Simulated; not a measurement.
Input and command of a calculation (plane waves; scalar-relativistic PAW potentials unless the input names others):

```yaml
crystal:
  lattice:
    - [0.0, 2.68261875, 2.68261875]
    - [2.68261875, 0.0, 2.68261875]
    - [2.68261875, 2.68261875, 0.0]
  atoms:
    - { symbol: Zr, position: [0.0, 0.0, 0.0] }
    - { symbol: S, position: [0.5, 0.5, 0.5] }
basis:
  ecutwfc: 420
kpoints:
  mp_grid: { grid: [14, 14, 14] }
hamiltonian:
  xc: pbe
scf:
  occupations: { method: fermi_dirac, width: 0.3 }
  n_extra_bands: 0
  max_iter: 60
output:
  forces: true
  eigenvalues: true
  stress: true
```

```bash
dft run input.yaml --threads 1 --pin off --max-ram 1331MiB --backend cpu --events-out ev --progress --plain --runs-dir out
```

Question: What is wrong with this input?

Answer: The program refuses it, because of too few bands (scf.n_extra_bands: not typed → 0). Also changed, but not at fault: scf.occupations: {"method": "gaussian", "width": 0.1} → {"method": "fermi_dirac", "width": 0.3}. With the sound run's settings it is accepted.

Abridged log:
```
Error: inconsistent input (scf.n_extra_bands, scf.occupations.method): n_bands = 9 leaves no empty band above the 9 bands per channel that the deck's 18 electrons occupy, and the occupations search for the Fermi level (a smearing at a finite width, or tetrahedra): a level found among occupied bands alone can fill a metal as an insulator; raise scf.n_extra_bands until at least 10 bands are solved (omitted, it auto-derives to 14) (see scf.n_extra_bands in the input reference)
```